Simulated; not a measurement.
Runs of the program on YZn. Symmetry: Pm-3m, No. 221, cubic system. Conventional cell: a = 3.560 Å, b = 3.560 Å, c = 3.560 Å, α = 90.00°, β = 90.00°, γ = 90.00°. Y (site symmetry m-3m) has 8 Zn at 3.08 Å as nearest neighbours. Around Zn (site symmetry m-3m) lie 8 Y at 3.08 Å.

```csv
level,gap on the mesh (eV),pressure (GPa),relaxed volume (Å³/atom)
revPBE,none,0.0,23.54
RPBE,none,0.0,23.77
BLYP,none,0.0,23.85
LDA,none,0.0,(b)
PBEsol,none,0.0,(a)
```

Alike in all rows: task relaxation of cell and atoms; potentials or basis built-in PAW; no spin polarisation; cell relaxed; k mesh 8 × 8 × 8; cutoff (eV) 420; smearing fermi-dirac 0.05 eV.

Problem. Fill in the values left out.

Solution. (a) 21.87; (b) 21.00.

Caveats: the plane-wave basis is chosen anew once the cell has moved, so the energies of steps on either side of that aren't comparable; the PAW data sets come from PBE, with cores solved anew for the run's functional, which leaves a small shift of forces and pressure.

A k mesh can miss the band edges, and the runs leave out spin-orbit coupling on Y.

A gap of «none» marks a metal or a gap under the smearing width.

Runs at the PBE level aren't shown here.

Timing: 5 timed runs behind this (inputs of 2 atoms) needed 1.9 to 2.6 s of wall time each (median 2.3 s), on 2 threads of Intel Xeon 6975P-C (Granite Rapids). For example: PBEsol cell relaxation, 1.9 s; BLYP cell relaxation, 2.6 s. This isn't a like-for-like benchmark. The hosts were shared with other jobs. The program was a development build.
